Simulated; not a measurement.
**GdP (Fm-3m): couplings from the magnetic force theorem**

```yaml
crystal:
  lattice:
    - [0.00000, 2.86994, 2.86994]
    - [2.86994, 0.00000, 2.86994]
    - [2.86994, 2.86994, 0.00000]
  atoms:
    - { symbol: Gd, position: [0.00000, 0.00000, 0.00000] }
    - { symbol: P, position: [0.50000, 0.50000, 0.50000] }
```

Geometry: a structure from the Materials Project; nothing is relaxed.

Settings: PBE, 10×10×10 k mesh, Fermi–Dirac smearing of 0.05 eV. AE-PAW is all-electron PAW on datasets made for the crystal. Site moments are integrated in spheres about the atoms. Start moments (μB): Gd1 6.9.

Site moments (μB): Gd1 6.94, P2 -0.07. Cell moment 6.99 μB.

Couplings come from the force theorem (directions of the magnetic atoms constrained, all else relaxed) on a 10×10×10 mesh, with E = −Σ J e_i·e_j over ordered pairs of unit vectors, so positive J favours parallel moments.

```csv
pair,count,J AE-PAW (meV),"J, frozen-core files (meV)"
Gd1–Gd at 4.06 Å,12,+0.32,+0.31
Gd1–Gd at 5.74 Å,6,-0.06,-0.05
Gd1–Gd at 7.03 Å,24,-0.02,-0.02
Gd1–Gd at 8.12 Å,12,+0.05,+0.05
Gd1–Gd at 9.08 Å,24,+0.01,+0.01
Gd1–Gd at 9.94 Å,8,+0.01,+0.01
Gd1–Gd at 10.74 Å,48,0.00,0.00
Gd1–Gd at 11.48 Å,6,0.00,0.00
"Gd1–Gd at 12.18 Å, set 1",24,0.00,0.00
"Gd1–Gd at 12.18 Å, set 2",12,+0.01,+0.01
Gd1–Gd at 12.83 Å,24,0.00,0.00
Gd1–Gd at 13.46 Å,24,0.00,0.00
Gd1–Gd at 14.06 Å,24,0.00,0.00
Gd1–Gd at 14.63 Å,72,0.00,0.00
Gd1–Gd at 15.72 Å,48,0.00,0.00
Gd1–Gd at 16.23 Å,12,0.00,0.00
```

Pairs at one distance with different couplings are listed as sets.

The program reports that this state isn't the lowest of its own couplings. The gain of the softest rotation is smaller than what its band sum leaves out of a whole turn, though, so more bands could change its sign.

The couplings come from one mesh, and their convergence in k wasn't tested.

Without U a semilocal functional puts the f levels too near the Fermi level, which can change moments and the order of magnetic states; site and cell moments are spin moments. Spin–orbit coupling is left out although heavy atoms are present. With open f shells a run can end in a state that isn't the lowest. The program couldn't verify every level among the many empty bands that the force theorem sums over. The magnetic state is the one that this cell and start allow. It needn't be the compound's measured order, which may need a larger cell or be absent.

Run times: of two timed runs behind this (inputs of 2 atoms), the shorter took 96 s of wall time and the longer 1.8 min, on 2 threads of Arm Neoverse V1. Launch command: `dft run input.yaml --threads 2 --pin off --max-ram 5120MiB --backend cpu --events-out ev --progress --plain --runs-dir out`. The hosts were shared with other jobs. The program was a development build.
